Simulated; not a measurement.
# SiC (Moissanite): lattice vibrations and screening

This session takes SiC (Moissanite) and sets out to compute the phonons at Γ and, if it has a gap, its response to an electric field.

Method: DFT PBE, scalar-relativistic, plane waves, PAW.

2 further runs of the same task are left out: 2 set aside as unsound or not needed.

### Step 1. The structure to begin with

Symmetry: P6_3mc, No. 186, hexagonal system. The conventional cell has a = 3.092 Å, b = 3.092 Å, c = 5.074 Å, α = 90.00°, β = 90.00°, γ = 120.00°. Around Si (site symmetry 3m) lie 4 C at 1.89 to 1.91 Å. C (site symmetry 3m) is surrounded by 4 Si at 1.89 to 1.91 Å.

Structure file:

```
CELL_PARAMETERS angstrom
3.09191 0.00000 0.00000
-1.54595 2.67767 0.00000
0.00000 0.00000 5.07430
ATOMIC_POSITIONS crystal
Si 0.33333 0.66667 0.00458
Si 0.66667 0.33333 0.50458
C 0.33333 0.66667 0.38042
C 0.66667 0.33333 0.88042
```

It is the result of an earlier relaxation at this level (volume 10.50 Å³/atom; gap on the mesh: 2.31 eV).

### Step 2. Zone-centre modes

input.yaml

```yaml
crystal:
  lattice:
    - [3.0919056629, 0.0, 0.0]
    - [-1.5459528315, 2.6776688501, 0.0]
    - [0.0, 0.0, 5.0742979411]
  atoms:
    - { symbol: Si, position: [0.3333333333, 0.6666666667, 0.0045798239] }
    - { symbol: Si, position: [0.6666666667, 0.3333333333, 0.5045798239] }
    - { symbol: C, position: [0.3333333333, 0.6666666667, 0.3804201761] }
    - { symbol: C, position: [0.6666666667, 0.3333333333, 0.8804201761] }
basis:
  ecutwfc: 420
kpoints:
  mp_grid: { grid: [12, 12, 6] }
hamiltonian:
  xc: pbe
scf:
  occupations: { method: fixed }
output:
  eigenvalues: true
phonons:
  method: dfpt
  dielectric: true
  rigid_motions: translations
  raman: true
  eigenvectors: true
```

The run is started by

```sh
dft run input.yaml --threads 1 --pin off --max-ram 2560MiB --backend cpu --events-out ev --progress --plain --runs-dir out
```

Q: Predict the outcome of this session. Wanted: optical modes at Γ; ε∞, principal values; ε0 with the ions free; mean Born charges; LO modes for q along z; largest nonlinear optical d = χ⁽²⁾/2.

As calculated:

| quantity | value |
| --- | --- |
| optical modes at Γ (without the LO field) | 257 to 815 cm⁻¹ |
| ε∞, principal values | 6.96, 6.96, 7.32 |
| ε0 with the ions free | 10.2, 10.2, 11.4 |
| mean Born charges | Si +2.73, C -2.73 e |
| LO modes for q along z | 934 cm⁻¹ |
| largest nonlinear optical d = χ⁽²⁾/2 | 6.4 pm/V |

**Reading.** All optical modes at Γ are real, so no distortion that keeps the cell lowers the energy to second order; that says nothing of other wave vectors. Of the static screening, 33 % comes from the ions' motion. Measured lines, each beside the nearest calculated frequency (matched by position alone): 970 measured, 943 calculated cm⁻¹; the first is 970 cm⁻¹ (292 K; “Optical properties of silicon carbide for astrophysical applications I. New laboratory infrared reflectance spectra and optical constants”, 2008, arxiv:0803.1210).

**Sources of the measured values.**

The hexagonal space group P6₃mc covers several stackings of SiC, so each value below belongs to the polytype named.

For 6H at 292 K, polarised infrared reflectance puts the E1(TO) mode at 797.5 cm⁻¹ and the LO mode for E ⊥ c at a wavelength of 10.26 µm [2]. The TO value is a one-oscillator fit to a gray crystal, with reflectance scaled to a 97% maximum; the colour is linked to impurities that should not affect the main band [2].

For E ∥ c, A1(TO) is fitted at 787.8 cm⁻¹; its position is hard to constrain but clearly below that for E ⊥ c [2]. The corresponding A1(LO) is 966.9 cm⁻¹ with one oscillator and 968.9 cm⁻¹ with four [2]. Compiled 6H dielectric constants along c are 10.03 (static) and 6.70 (high-frequency) [3]. Their ratio, about 1.5, matches the squared LO/TO frequency ratio; this is a consistency check rather than independent support, since static constants of SiC are commonly derived from phonon frequencies by this very relation.

The four-oscillator fit adds weak features at 836.0 (broad), 883.7 and 888.5 cm⁻¹; the source suggests that impurities are connected with the strength of the folded modes [2]. A synthetic moissanite gem shows a further weak mode at 970.0 cm⁻¹ for E ⊥ c, which the source finds consistent with zone folding [2].

Hard X-ray photoemission from n-type 4H wafers, through about 10 nm of annealed SiO₂ on the Si face, gives C 1s at 282.7 eV, alike for four annealing atmospheres [6]. For the N₂-annealed sample, Si 1s lies at 1840.5 ± 0.1 eV, and Si 2s at 151.8 and 151.9 ± 0.1 eV with 6 and 4 keV photons [6]. These energies depend on the Fermi level, so splittings compare better with theory than absolute positions.

Compiled 6H bond lengths are 1.886 Å (three bonds) and 1.894 Å (along the stacking axis) [7]. Compiled cyclotron-resonance masses for 6H are 0.66 ± 0.02 (perpendicular) and 1.85 ± 0.03 m₀ (parallel) for holes, and 0.48 ± 0.02 m₀ for electrons (perpendicular) [8].

The compiled 6H indirect gap, 3.02 eV, is labelled room temperature [4] but matches the known low-temperature excitonic gap. Zero-point motion and exciton binding both place such an edge below a static quasiparticle gap.

Raman lines of a natural 6H grain from siliceous breccia include A1(LO) at 963.0 ± 0.3 cm⁻¹, below both infrared results, and E2(TO) at 762.0 and 783.0 ± 0.3 cm⁻¹ [1]. The E2 lines are unusual, lying some 5 cm⁻¹ below their customary positions.

Several compiled values are doubtful. The 4H c axis of 10.053 Å [3] is roughly 0.3% short. The 6H expansion along a, 4.3 × 10⁻⁶ /K [5], is too high for room temperature, where about 3 × 10⁻⁶ /K is usual. The 4H exciton binding energy of 35 meV [9] compares with a usual 20 meV. The 6H "optical phonon energy" of 0.104 eV [10] falls between the zone-centre TO and LO energies and represents neither.

Sources

[1] "Insight into the structural, elastic and electronic properties of a new orthorhombic 6O-SiC polytype" (2020, doi:10.1038/s41598-020-64415-4)
[2] "Optical properties of silicon carbide for astrophysical applications I. New laboratory infrared reflectance spectra and optical constants" (2008, arXiv:0803.1210)
[3] a printed reference work, on basic parameters of silicon carbide polytypes
[4] a printed reference work, on semiconductor band gaps, excitons and lattice parameters
[5] a printed reference work, on material properties of III-nitride semiconductors and SiC
[6] "Effects of nitridation on SiC/SiO$_2$ structures studied by hard X-ray photoelectron spectroscopy" (2019, arXiv:1912.06592)
[7] a printed reference work, on structural, mechanical and thermal properties of silicon carbide polytypes
[8] a printed reference work, on effective masses and transport in group IV semiconductors
[9] a printed reference work, on zinc oxide ultraviolet photodetectors and wide-gap semiconductors
[10] a printed reference work, on MESFET devices and semiconductor material properties

From “Optical properties of silicon carbide for astrophysical applications I. New laboratory infrared reflectance spectra and optical constants”, 2008, arxiv:0803.1210, for a bulk crystal of SiC at 292 K: infrared line 970 cm⁻¹.

Wall-clock times: PBE cell relaxation (2 runs, 4 atoms), 11 to 12 s each; PBE phonon run, 4.7 min. They ran on one thread of various Arm Neoverse and Intel Xeon processors. The times give a sense of scale, and aren't a controlled comparison. The hosts were shared, and the program was a development build.
